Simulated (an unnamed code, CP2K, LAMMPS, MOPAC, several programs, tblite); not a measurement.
Energy against volume for a 2-atom cell of CdS started from a crystallographic database, at fixed shape and fractional coordinates, computed by several methods (PBE and r2SCAN, where shown, with plane waves in the unnamed code); the cell shown is that of r2SCAN. Space group F-43m (No. 216), cubic; conventional cell a = 5.878 Å, 25.39 Å³ an atom. Cd is surrounded by 4 S at 2.55 Å; S is surrounded by 4 Cd at 2.55 Å. No spin polarisation and no zero-point or thermal motion. Energies count from each curve's lowest point; fits are third-order Birch-Murnaghan.

Space group F-43m (No. 216). a = 5.878 Å, b = 5.878 Å, c = 5.878 Å, α = 90.00°, β = 90.00°, γ = 90.00°
```csv
atom,site,symmetry,x,y,z
Cd,4a,-43m,0.0000,0.0000,0.0000
S,4d,-43m,0.2500,0.2500,0.7500
```

**Question.** CdTeZnSeHgS0.sw (LAMMPS), on the shape of its own relaxed cell, gives
```
V (Å³/atom)  E (meV/atom)
     23.343         18.41
     24.088          4.42
     24.833          0.00
     25.578          4.10
     26.323         15.82
```
What equilibrium volume and bulk modulus follow?

**Answer.** V₀ = 24.83 Å³ an atom and B₀ = 61 GPa.

r2SCAN, on the shape of its own relaxed cell:
```csv
V (Å³/atom),E (meV/atom)
23.868,19.20
24.630,4.51
25.392,0.00
26.154,4.13
26.915,15.61
```
V₀ = 25.39 Å³ an atom and B₀ = 61 GPa.

PM7 (MOPAC), on the shape of the cell shown, as a cluster of 64 atoms at the zone centre:
```tsv
V (Å³/atom)	E (meV/atom)
22.345	213.40
23.868	54.93
25.392	0.00
26.915	18.45
28.439	88.71
```
V₀ = 25.70 Å³ an atom and B₀ = 120 GPa.

**Question.** PBE/SZV (CP2K), on the shape of the cell shown, gives

| V (Å³/atom) | E (meV/atom) |
| --- | --- |
| 22.345 | 103.26 |
| 23.868 | 22.31 |
| 25.392 | 0.00 |
| 26.915 | 19.99 |
| 28.439 | 70.41 |

What equilibrium volume and bulk modulus follow?

**Answer.** V₀ = 25.35 Å³ an atom and B₀ = 74 GPa.

GFN2-xTB (tblite), on the shape of the cell shown, as a cluster of 64 atoms at the zone centre:
```
V (Å³/atom)  E (meV/atom)
     22.345        123.24
     23.868         54.68
     25.392         17.09
     26.915          1.38
     28.439          0.00
```
This method gives a far smaller gap than DFT, or none.
V₀ = 27.81 Å³ an atom and B₀ = 22 GPa. The lowest point lies at an end of the range, so the fit is barely bracketed.

Spin-orbit coupling is left out.

Wall-clock times: r2SCAN single point in the unnamed code (5 runs, 2 atoms), 2.2 to 2.8 s each on 2 threads. They ran on Arm Neoverse V1. The times give a sense of scale. The hosts were shared, so the times are rough. The unnamed code was a development build.
